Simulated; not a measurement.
The geometry is COD entry 9008458, unchecked; take it as a test cell.

An input for Ac: DFT, PBE, all-electron LAPW, scalar-relativistic.

Command: `dft run input.yaml --threads 1 --pin off --max-ram 2048MiB --backend cpu --events-out ev --progress --plain --runs-dir out` The run took 9 s on 1 thread of Intel(R) Xeon(R) Platinum 8488C (Sapphire Rapids), on a shared host, peak memory 0.3 GiB.

```yaml
crystal:
  lattice:
    - [0.0, 2.6555, 2.6555]
    - [2.6555, 0.0, 2.6555]
    - [2.6555, 2.6555, 0.0]
  atoms:
    - { symbol: Ac, position: [0.0, 0.0, 0.0] }
kpoints:
  mp_grid: { grid: [11, 11, 11] }
  band_path:
    path:
      - [0.0, 0.0, 0.0]
      - [0.5, 0.0, 0.5]
      - [0.625, 0.25, 0.625]
      - [0.375, 0.375, 0.75]
      - [0.0, 0.0, 0.0]
      - [0.5, 0.5, 0.5]
      - [0.5, 0.25, 0.75]
      - [0.5, 0.0, 0.5]
    npoints: 14
scf:
  occupations: { method: fermi_dirac, width: 0.05 }
hamiltonian:
  xc: pbe
  pseudopotentials: { kind: all_electron, lapw: { basis_error: 0.001 } }
output:
  forces: true
  stress: true
  eigenvalues: true
  fatbands: true
  populations: true
  dos: { projected: true, de: 0.2, e_range: [-14, 8] }
```

Set-up and iterations as logged by the program (the results part is left out, to be predicted):

```
Ac: projections on atomic orbitals take those of the free atom 1s2 2s2 2p6 3s2 3p6 3d10 4s2 4p6 4d10 4f14 5s2 5p6 5d10 5f0 6s2 6p6 6d1 7s2, of charge +0.00 (hamiltonian.pseudopotentials.projection_atoms)
LAPW: plane waves up to 5.512 Å⁻¹, error target 1.0e-3 eV per atom; small_component_spin mean_spin; Ac in spheres of 1.878 Å, 27 of its electrons in bands, Dirac shells []
Engine: dft
Pseudopotentials: kind: all_electron
Pseudopotential: Ac, LAPW, valence charge 27, Koelling and Harmon's equation, gaussian nucleus
Functional definition: PBE
  parameter kappa = 0.804
  parameter beta = 0.06672455060314922
  exchange = pbe_x(kappa = kappa, mu = beta*pi^2/3)
  correlation = pbe_c(beta = beta)
Crystal: 1 atoms, lattice volume = 37.451 Å³
Basis set: ecut = 115.76284432850007 eV, 113 PW (Γ), exchange–correlation at level 2
Bands: 18, of which v1, the nominal top of the filled ones, is band 14 counted from 1 (13 counted from 0)
Symmetry: 48 space group operations
Space group: Fm-3m (ITA 225), of the structure as read, at distance tolerance 3.3e-5 Å
k-points: 56 of 1331
Non-local potential: Ac, projectors of the file, none
Initial density: superposition of atomic densities (chi_scale 0.1, normalization cell)
Initial wavefunctions: plane waves of lowest kinetic energy (no species holds an atomic orbital)
Functional: x = pbe(κ = 0.804, μ = 0.2195149727645171), c = pbe(β = 0.06672455060314922)
iter 1 solved again at ethr=3.23e-5 eV; its pass at ethr=1.00e-1 eV (dr2=8.72e-3 eV) is discarded
SCF iter   1: F=—  HF=-699101.282562 eV  |F-HF|=—  |Δ(HF+E_count)|=         —  Δρ=4.92e-3  dr2=8.84e-3  ethr=3.23e-5  ⟨swp⟩=3.7  Hψ=7177  notcnv=0
SCF iter   2: F=—  HF=-699101.254978 eV  |F-HF|=—  |Δ(HF+E_count)|=   2.76e-2  Δρ=3.07e-3  dr2=3.65e-3  ethr=3.23e-5  ⟨swp⟩=2.2  Hψ=3415  notcnv=0
SCF iter   3: F=—  HF=-699101.253775 eV  |F-HF|=—  |Δ(HF+E_count)|=   1.20e-3  Δρ=1.78e-3  dr2=1.35e-3  ethr=1.35e-5  ⟨swp⟩=2.0  Hψ=3238  notcnv=0
SCF iter   4: F=—  HF=-699101.254068 eV  |F-HF|=—  |Δ(HF+E_count)|=   2.93e-4  Δρ=8.09e-4  dr2=3.30e-4  ethr=4.99e-6  ⟨swp⟩=2.0  Hψ=3237  notcnv=0
iter 5 solved again at ethr=1.03e-7 eV; its pass at ethr=1.22e-6 eV (dr2=2.77e-5 eV) is discarded
SCF iter   5: F=—  HF=-699101.254152 eV  |F-HF|=—  |Δ(HF+E_count)|=   8.34e-5  Δρ=1.97e-4  dr2=2.77e-5  ethr=1.03e-7  ⟨swp⟩=2.0  Hψ=5242  notcnv=0
SCF iter   6: F=—  HF=-699101.254152 eV  |F-HF|=—  |Δ(HF+E_count)|=   2.91e-7  Δρ=9.15e-5  dr2=4.77e-6  ethr=1.03e-7  ⟨swp⟩=2.0  Hψ=3237  notcnv=0
SCF iter   7: F=—  HF=-699101.254152 eV  |F-HF|=—  |Δ(HF+E_count)|=   2.97e-7  Δρ=1.81e-5  dr2=1.98e-7  ethr=1.77e-8  ⟨swp⟩=2.0  Hψ=3237  notcnv=0
SCF iter   8: F=-699101.254152 eV  HF=-699101.254152 eV  |F-HF|=3.26e-9  |Δ(HF+E_count)|=   6.17e-9  Δρ=4.17e-6  dr2=1.00e-8  ethr=7.32e-10  ⟨swp⟩=2.4  Hψ=3261  notcnv=0
```

**Question.** What pressure will this run report?

**Answer.** 6.42 GPa (positive in compression).

**Question.** Is there a band gap?

**Answer.** none: with an odd electron count and no spin polarisation the bands can't all be full, a metal in this set-up (spin order or a larger cell could open a gap).
